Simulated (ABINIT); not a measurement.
Crystal: SiRu.

```
Ru Si
1.0
     2.91612    0.00000    0.00000
     0.00000    2.91612    0.00000
     0.00000    0.00000    2.91612
Ru Si
1 1
Direct
  0.00000 0.00000 0.00000
  0.50000 0.50000 0.50000
```

The cell comes from a database or a generator and needn't be the stable form of this composition.

* Program: ABINIT 10.8.3 (patched build)
* Task: relaxation of cell and atoms
* Functional: PBE
* Potentials or basis: PseudoDojo NC SR PBE v0.4.1 standard
* Cutoff: 1143 eV
* k mesh: 7 × 7 × 7
* Occupations: fermi-dirac, width 0.05 eV
* Spin: no spin polarisation

At the start: pressure 7.0 GPa; volume 12.40 Å³/atom.

**Question.** How do energy, volume and symmetry change on relaxing?

**Answer.** Over 4 steps the energy falls by 7.0 meV/atom and the volume is 12.73 Å³/atom (+2.6 %); space group Pm-3m (No. 221, to 0.05 Å).

The path:
```tsv
step	energy change (eV)	largest force (eV/Å)	pressure (GPa)	volume (Å³)
1	0.0000	0.0000	6.98	24.80
2	-0.0135	0.0000	1.22	25.33
3	-0.0139	0.0000	0.04	25.45
4	-0.0139	0.0000	0.00	25.45
```

Final structure:
```
Ru Si
1.0
     2.94153    0.00000    0.00000
     0.00000    2.94153    0.00000
     0.00000    0.00000    2.94153
Ru Si
1 1
Direct
  0.00000 0.00000 0.00000
  0.50000 0.50000 0.50000
```

The PBE cell relaxation behind this (2 atoms in its input) took 76 s of wall time on one thread of Arm Neoverse V1. The command was `abinit run.abi > log 2>&1`. The host was shared, so the time is rough.
